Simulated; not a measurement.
# AuI: a relaxation, part 3 of 3

The task: find the equilibrium cell of AuI.

DFT PBE, scalar-relativistic, plane waves, PAW.

### Step 4. Changing settings: symmetry.detect false, ecutwfc 500 eV

input.yaml

```yaml
crystal:
  lattice:
    - [4.6008354937, 0.0, 0.0]
    - [0.0, 4.6008354937, 0.0]
    - [0.0, 0.0, 14.6624249393]
  atoms:
    - { symbol: Au, position: [0.25, 0.75, 0.75] }
    - { symbol: Au, position: [0.75, 0.75, 0.25] }
    - { symbol: Au, position: [0.75, 0.25, 0.75] }
    - { symbol: Au, position: [0.25, 0.25, 0.25] }
    - { symbol: I, position: [0.5, 0.0, 0.8900357766] }
    - { symbol: I, position: [0.5, 0.0, 0.3900357766] }
    - { symbol: I, position: [0.0, 0.5, 0.1099642234] }
    - { symbol: I, position: [0.0, 0.5, 0.6099642234] }
  symmetry: { detect: false }
basis:
  ecutwfc: "500 eV"
kpoints:
  mp_grid: { grid: [6, 6, 2] }
hamiltonian:
  xc: pbe
scf:
  occupations: { method: gaussian, width: 0.02 }
output:
  forces: true
  eigenvalues: true
  stress: true
```

The run is started by

```sh
$ dft run input.yaml --threads 4 --pin off --max-ram 9216MiB --backend cpu --events-out ev --progress --plain --runs-dir out
```

Standard output:

```text
Warning: RAYON_NUM_THREADS=4 ignored (pool sized by the plan → 4); use --threads N
Engine: dft, aarch64-unknown-linux-gnu
Pseudopotentials: kind: paw
Pseudopotential: Au, paw, valence charge 19, recommended cutoff 420 eV (normal), Au.paw
Pseudopotential: I, paw, valence charge 17, recommended cutoff 420 eV (normal), I.paw
Functional definition: PBE
  parameter kappa = 0.804
  parameter beta = 0.06672455060314922
  exchange = pbe_x(kappa = kappa, mu = beta*pi^2/3)
  correlation = pbe_c(beta = beta)
Crystal: 8 atoms, lattice volume = 310.370 Å³
Basis set: ecut = 500 eV, 7921 PW (Γ), exchange–correlation on 72×72×216 points (8 copies of the dense FFT grid, shifted against one another)
Bands: 87, of which v1, the nominal top of the filled ones, is band 72 counted from 1 (71 counted from 0)
Symmetry: 1 space group operations
k-points: 40 of 72 (time reversal used)
Non-local potential: Au, projectors of the file, l = 0: 3, l = 1: 2, l = 2: 2, l = 3: 1
Non-local potential: I, projectors of the file, l = 0: 2, l = 1: 2, l = 2: 2, l = 3: 2
PAW form: soft (Blöchl's): semilocal exchange-correlation on the pseudo side does not see the compensation charge
PAW one-centre angular grid: Au, 590 points (default); XC on 64 Gauss nodes
PAW one-centre angular grid: I, 590 points (default); XC on 64 Gauss nodes
Initial density: superposition of atomic densities (neutral atoms: chi_scale 0, normalization atom), corrected by the library's trained network
Initial wavefunctions: pseudopotential atomic-orbital guess
Functional: x = pbe(κ = 0.804, μ = 0.2195149727645171), c = pbe(β = 0.06672455060314922)
SCF iter   1: F=—  HF=-82649.519380 eV  |F-HF|=—  |Δ(HF+E_count)|=         —  Δρ=1.30e-3  dr2=6.57e-3  ethr=1.77e-3  ⟨swp⟩=7.5  Hψ=14894  notcnv=0  defer=30
preconditioner: auto → Resta (q_TF=auto, 2.401 Å⁻¹)  ε∞=4.9  [insulator: Δε(μ)=2.105 eV  Ē_g=9.109 eV  σ=0.020 eV  W_gap=1.00  n_scr=74 (ndim 8)  ℏωp=17.9 eV  f_vac=0.241  D(μ)=0.00/eV (n_scr^D=0)  ε∞_Penn≈4.9]
SCF iter   2: F=—  HF=-82649.523325 eV  |F-HF|=—  |Δ(HF+E_count)|=   3.94e-3  Δρ=7.38e-4  dr2=2.96e-3  ethr=4.56e-6  ⟨swp⟩=3.3  Hψ=6592  notcnv=0  defer=348
SCF iter   3: F=—  HF=-82649.524128 eV  |F-HF|=—  |Δ(HF+E_count)|=   8.03e-4  Δρ=2.45e-4  dr2=2.87e-4  ethr=2.06e-6  ⟨swp⟩=2.0  Hψ=4824  notcnv=0  defer=188
automatic band count: iteration 3 solves 83 bands in place of 87: the levels show a gap, and the empty bands left out lie too high to hold charge; the band table lists the bands solved (type scf.n_extra_bands for more)
SCF iter   4: F=—  HF=-82649.524106 eV  |F-HF|=—  |Δ(HF+E_count)|=   2.24e-5  Δρ=1.03e-4  dr2=4.24e-5  ethr=2.00e-7  ⟨swp⟩=2.8  Hψ=5504  notcnv=0  defer=188
SCF iter   5: F=—  HF=-82649.524370 eV  |F-HF|=—  |Δ(HF+E_count)|=   2.65e-4  Δρ=2.49e-5  dr2=2.70e-6  ethr=2.94e-8  ⟨swp⟩=2.0  Hψ=4572  notcnv=0  defer=188
SCF iter   6: F=—  HF=-82649.524374 eV  |F-HF|=—  |Δ(HF+E_count)|=   3.53e-6  Δρ=1.07e-5  dr2=4.73e-7  ethr=1.87e-9  ⟨swp⟩=2.0  Hψ=5372  notcnv=0  defer=188
SCF iter   7: F=—  HF=-82649.524375 eV  |F-HF|=—  |Δ(HF+E_count)|=   4.84e-7  Δρ=4.90e-6  dr2=1.25e-7  ethr=6.94e-11  ⟨swp⟩=12.2  Hψ=14856  notcnv=0
SCF iter   8: F=-82649.524375 eV  HF=-82649.524375 eV  |F-HF|=9.04e-9  |Δ(HF+E_count)|=   4.51e-8  Δρ=1.73e-6  dr2=1.07e-8  ethr=6.94e-11  ⟨swp⟩=5.0  Hψ=11191  notcnv=0
SCF 1 converged in 8 iterations: F = -82649.524375 eV  dr2 = 1.07e-8
SCF converged after 8 iterations
Free energy (F): -82649.524375 eV
Harris-Foulkes:  -82649.524375 eV  (|F-HF|=9.04e-9)
Internal energy: -82649.524375 eV  (E = F + TS)
E sigma→0 (E₀):  -82649.524375 eV
Fermi energy:    7.014907 eV
--- Per-component energies (eV) ---
  E_band       = -3384.346567
  E_kinetic    = 3174.544657
  E_local      = -23939.485600  (includes V_loc(G=0)·N_el)
  E_nonlocal   = -63.590197
  E_hartree    = 11084.400761
  E_xc         = -1417.894942
  E_vxc        = -1606.009357  (∫ρ·V_xc dr)
  E_paw        = -58095.412366  (= ΣΔE_a)
  E_vpaw       = -3118.621254  (= ΣTr[D̂ρ^β])
  E_aug_tail   = 0.002779  (compensation charges beyond the density's cutoff)
  E_ewald      = -13392.089466
  E_smearing   = -0.000000  (= −TS)
  E_closure    = 0.000000  (closes the sum)
  Σ components = -82649.524375   (vs F -82649.524375, Δ=0.00e0)
--- Forces (eV/Å), atoms counted from 1 ---
  atom   1  Au     0.00000016     0.00000018     0.00000063
  atom   2  Au     0.00000014    -0.00000014    -0.00000055
  atom   3  Au    -0.00000016    -0.00000019     0.00000063
  atom   4  Au    -0.00000014     0.00000013    -0.00000052
  atom   5  I      0.00000086     0.00000084    -0.00123832
  atom   6  I      0.00000067    -0.00000064    -0.00123517
  atom   7  I     -0.00000067     0.00000065     0.00123650
  atom   8  I     -0.00000088    -0.00000086     0.00123689
  max |Σ_I F_I| component: 8.84e-8 eV/Å
--- Stress (GPa, compression-positive) ---
        0.014702      -0.000001       0.000002
       -0.000001       0.014702       0.000000
        0.000002       0.000000       0.013640
  P = ⅓ Tr σ = 0.0143 GPa (0.143 kbar)
--- Band table (eV; the first three rows and the last of 40) ---
  k-point 0: bands = ["-98.1766", "-98.1766", "-98.1756", "-98.1755", "-49.9131", "-49.9131", "-49.9001", "-49.9001", "-49.5391", "-49.5391", "-49.5255", "-49.5255", "-49.5234", "-49.5234", "-49.5028", "-49.5028", "-39.1102", "-39.1102", "-39.1072", "-39.1072", "-39.1052", "-39.1052", "-39.1047", "-39.1047", "-38.9713", "-38.9713", "-38.9712", "-38.9712", "-38.9314", "-38.9314", "-38.9313", "-38.9313", "-38.9022", "-38.9021", "-38.9012", "-38.9012", "-7.0692", "-6.9714", "-6.6241", "-6.5006", "0.3854", "0.6854", "1.0501", "1.0501", "1.9404", "1.9405", "2.1488", "2.1706", "2.5391", "2.5851", "2.8668", "2.8970", "2.8987", "3.3389", "3.3580", "3.5087", "3.5087", "3.5508", "3.5921", "3.5921", "3.8037", "3.8037", "4.1079", "4.1080", "4.5446", "4.5446", "4.5987", "4.5987", "5.3788", "5.3788", "5.9657", "5.9657", "8.0691", "8.7844", "9.0266", "9.3892", "9.6066", "9.7264", "10.3125", "10.3125", "11.7778", "12.2509", "12.6329"]
  k-point 1: bands = ["-98.1766", "-98.1766", "-98.1756", "-98.1755", "-49.9131", "-49.9131", "-49.9001", "-49.9001", "-49.5391", "-49.5391", "-49.5255", "-49.5255", "-49.5234", "-49.5234", "-49.5028", "-49.5028", "-39.1102", "-39.1102", "-39.1072", "-39.1072", "-39.1052", "-39.1052", "-39.1047", "-39.1047", "-38.9713", "-38.9713", "-38.9712", "-38.9712", "-38.9314", "-38.9314", "-38.9313", "-38.9313", "-38.9021", "-38.9021", "-38.9012", "-38.9012", "-7.0266", "-7.0266", "-6.5561", "-6.5561", "0.5240", "0.5240", "1.0502", "1.0502", "1.9398", "1.9398", "2.1559", "2.1559", "2.5490", "2.5491", "2.8979", "2.8979", "3.2213", "3.2213", "3.3528", "3.3528", "3.5087", "3.5087", "3.5904", "3.5904", "3.8174", "3.8174", "4.1080", "4.1080", "4.5148", "4.5148", "4.5990", "4.5990", "5.4135", "5.4135", "5.9493", "5.9493", "8.5021", "8.5021", "9.0725", "9.0725", "9.6638", "9.6638", "10.3074", "10.3074", "12.2257", "12.2257", "13.0113"]
  k-point 2: bands = ["-98.1765", "-98.1765", "-98.1756", "-98.1756", "-49.9122", "-49.9122", "-49.9010", "-49.9009", "-49.5381", "-49.5380", "-49.5245", "-49.5245", "-49.5240", "-49.5240", "-49.5043", "-49.5043", "-39.1100", "-39.1100", "-39.1075", "-39.1075", "-39.1051", "-39.1051", "-39.1047", "-39.1047", "-38.9713", "-38.9713", "-38.9712", "-38.9712", "-38.9314", "-38.9313", "-38.9313", "-38.9313", "-38.9021", "-38.9021", "-38.9013", "-38.9012", "-7.0164", "-6.9293", "-6.6263", "-6.5206", "0.5030", "0.7514", "0.9978", "1.0562", "2.0049", "2.0168", "2.2372", "2.2572", "2.5217", "2.5502", "2.7701", "2.8272", "2.8286", "3.0072", "3.2123", "3.2496", "3.5474", "3.5480", "3.6755", "3.8463", "3.8965", "3.9652", "4.0473", "4.0852", "4.4257", "4.4535", "4.5962", "4.6572", "5.0928", "5.2247", "5.5703", "5.7197", "8.3466", "9.0907", "9.0945", "9.1273", "9.4176", "9.5484", "10.9827", "11.0258", "12.3010", "12.4686", "12.7212"]
  k-point 39: bands = ["-98.1761", "-98.1761", "-98.1761", "-98.1760", "-49.9128", "-49.9128", "-49.9005", "-49.9005", "-49.5394", "-49.5394", "-49.5276", "-49.5276", "-49.5231", "-49.5231", "-49.5009", "-49.5009", "-39.1102", "-39.1102", "-39.1073", "-39.1073", "-39.1051", "-39.1051", "-39.1047", "-39.1047", "-38.9713", "-38.9713", "-38.9712", "-38.9712", "-38.9312", "-38.9312", "-38.9311", "-38.9311", "-38.9022", "-38.9022", "-38.9012", "-38.9012", "-6.8344", "-6.8344", "-6.4424", "-6.4424", "0.7171", "0.7171", "0.7862", "0.7862", "1.9004", "1.9004", "2.5327", "2.5327", "2.5926", "2.5926", "2.9910", "2.9910", "3.1103", "3.1103", "3.3457", "3.3457", "3.3671", "3.3671", "3.3915", "3.3915", "3.4910", "3.4910", "3.5620", "3.5620", "3.8791", "3.8792", "4.9405", "4.9405", "5.1901", "5.1901", "5.6341", "5.6341", "8.3266", "8.3266", "8.6775", "8.6775", "8.9905", "8.9905", "9.1717", "9.1717", "12.7313", "12.7313", "12.8005"]
```

Wall time 33 s (4 threads of Arm Neoverse V1, shared host); peak memory 1.4 GiB.

| run | ending | energy change | pressure (GPa) | gap (eV) | force (eV/Å) | cycles | time |
| --- | --- | --- | --- | --- | --- | --- | --- |
| step 3 | converged | 0 | 0.0 | 2.10 | 0.00 | - | 62 s |
| variant | converged | -1.2 meV/atom | 0.0 | 2.10 | 0.00 | 8 | 33 s |

Changing the use of symmetry and cutoff moves the energy by -1.2 meV/atom. More plane waves (500 against 420 eV) lower the energy, so the reference carries about that much basis error.

### Step 5. Relaxation repeated from the new cell

input.yaml

```yaml
crystal:
  lattice:
    - [4.6008354937, 0.0, 0.0]
    - [0.0, 4.6008354937, 0.0]
    - [0.0, 0.0, 14.6624249393]
  atoms:
    - { symbol: Au, position: [0.25, 0.75, 0.75] }
    - { symbol: Au, position: [0.75, 0.75, 0.25] }
    - { symbol: Au, position: [0.75, 0.25, 0.75] }
    - { symbol: Au, position: [0.25, 0.25, 0.25] }
    - { symbol: I, position: [0.5, 0.0, 0.8900357766] }
    - { symbol: I, position: [0.5, 0.0, 0.3900357766] }
    - { symbol: I, position: [0.0, 0.5, 0.1099642234] }
    - { symbol: I, position: [0.0, 0.5, 0.6099642234] }
basis:
  ecutwfc: 420
kpoints:
  mp_grid: { grid: [6, 6, 2] }
hamiltonian:
  xc: pbe
scf:
  occupations: { method: gaussian, width: 0.02 }
output:
  forces: true
  stress: true
  eigenvalues: true
relax:
  adjacent_minimum: "off"
  f_tol: 0.005
  max_steps: 80
  cell: { stress_tol: 0.05 }
```

The run is started by

```sh
$ dft run input.yaml --threads 4 --pin off --max-ram 9216MiB --backend cpu --events-out ev --progress --plain --runs-dir out
```

Standard output, cut to the lines that bear on the results:

```text
Warning: RAYON_NUM_THREADS=4 ignored (pool sized by the plan → 4); use --threads N
[...]
[... 4 set-up lines as earlier in the session ...]
[...]
Crystal: 8 atoms, lattice volume = 310.370 Å³
[...]
    - [0.0, 4.6008354937, 0.0]
    - [0.0, 0.0, 14.6624249393]
  atoms:
    - { symbol: Au, position: [0.25, 0.7500000000000001, 0.7500000000000001] }
    - { symbol: Au, position: [0.7500000000000001, 0.7500000000000001, 0.25] }
    - { symbol: Au, position: [0.7500000000000001, 0.25, 0.7500000000000001] }
    - { symbol: Au, position: [0.25, 0.25, 0.25] }
    - { symbol: I, position: [0.5, 0.0, 0.8900357766] }
    - { symbol: I, position: [0.5, 0.0, 0.3900357766] }
    - { symbol: I, position: [0.0, 0.5, 0.1099642234] }
    - { symbol: I, position: [0.0, 0.5, 0.6099642234000001] }
```

It took 20 s on 4 threads of Arm Neoverse V1, shared host; peak memory 1 GiB.

The steps of the relaxation:

| step | E - E(step 1) (eV/cell) | largest force component (eV/Å) | pressure (GPa) | volume (Å³) |
| --- | --- | --- | --- | --- |
| 1 | 0.0000 | 0.0008 | 0.02 | 310.37 |
| 2 | 0.0000 | 0.0008 | 0.02 | 310.37 |

Step 1 is the start. Step 2 repeats the geometry before it on a plane-wave basis chosen anew for that cell, so its energy need not be comparable with the rows above.

|  | before | after | change |
| --- | --- | --- | --- |
| a (Å) | 4.601 | 4.601 | 0.0 % |
| b (Å) | 4.601 | 4.601 | 0.0 % |
| c (Å) | 14.662 | 14.662 | 0.0 % |
| volume (Å³/atom) | 38.80 | 38.80 | 0.0 % |
| shortest distance (Å) | 2.620 | 2.620 | 0.0 % |
| space group (0.01 Å) | P4_2/ncm | P4_2/ncm | same |

The run keeps the 16 symmetry operations of the start, so it could not have lowered the symmetry.

### Step 6. Outcome

This closing draws on all 3 parts. Changes of volume or cell count from the first structure of part 1.

```
                                                               quantity                                                                       value
                                                           relaxed cell  a = 4.601 Å, b = 4.601 Å, c = 14.662 Å, α = 90.00°, β = 90.00°, γ = 90.00°
                                                   space group (0.01 Å)                                                          P4_2/ncm (No. 138)
                                                                 volume                                                               38.80 Å³/atom
formation energy (elements from runs with the same settings, not shown)                                                               -0.07 eV/atom
                                                        gap on the mesh                                                                     2.10 eV
step 4, run with symmetry.detect false, ecutwfc 500 eV (against step 3)                                                               -1.2 meV/atom
```

The relaxed volume is 19.5 % larger than at the start. Spin-orbit coupling is left out, which matters for the bands of Au, I. Layers here are held mostly by dispersion, which this level lacks, so their spacing and the stiffness across them are unreliable there.

These are semilocal Kohn-Sham gaps, which aren't the measured quantity. Such gaps usually fall short of the measured ones; spin-orbit coupling, left out here, narrows gaps with I, so the two errors partly cancel.
